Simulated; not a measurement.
# GaAs: relaxation of cell and atoms with PBE+D4

Crystal: GaAs.

```
As Ga
1.0
     3.99359    0.00000    0.00000
    -1.99680    3.45855    0.00000
     0.00000    0.00000    6.58611
As Ga
2 2
Direct
  0.66667 0.33333 0.87402
  0.33333 0.66667 0.37402
  0.66667 0.33333 0.49998
  0.33333 0.66667 0.99998
```

Measurements of this composition are mostly on another form, of space group No. 216.

```json
{
 "Program": "unnamed code",
 "Task": "relaxation of cell and atoms",
 "Functional": "PBE",
 "Dispersion": "D4",
 "Potentials or basis": "built-in PAW",
 "Cutoff": "420 eV (not typed: the program's choice for these potentials)",
 "k mesh": "8 × 8 × 4",
 "Occupations": "fermi-dirac, width 0.05 eV",
 "Spin": "no spin polarisation"
}
```

* Relaxed volume: 22.67 Å³/atom
* Relaxed cell: a = 3.989 Å, b = 3.989 Å, c = 6.580 Å, α = 90.00°, β = 90.00°, γ = 120.00°
* Space group after relaxing (to 0.05 Å): P6_3mc (No. 186)
* Energy gained by relaxing: 0.1 meV/atom
* Ionic steps: 4
* Pressure after relaxing: 0.0 GPa
* Band gap on the k mesh: 0.49 eV

The path:
```csv
step,energy change (eV),largest force (eV/Å),volume (Å³)
1,0.0000,0.0194,90.97
2,-0.0003,0.0012,90.73
3,-0.0003,0.0002,90.68
4,-0.0002,0.0002,90.68
```

Final structure:
```
As Ga
1.0
     3.98906    0.00000    0.00000
    -1.99453    3.45463    0.00000
     0.00000    0.00000    6.58048
As Ga
2 2
Direct
  0.66667 0.33333 0.87383
  0.33333 0.66667 0.37383
  0.66667 0.33333 0.50017
  0.33333 0.66667 0.00017
```

Wall time 31 s on 2 threads of Intel(R) Xeon(R) Processor @ 2.50GHz (Skylake/Cascade Lake), on a shared host, peak memory 0.41 GiB.

Caveat: the plane-wave basis is chosen anew once the cell has moved, so the energies of steps on either side of that aren't comparable. A k mesh can miss the band edges.
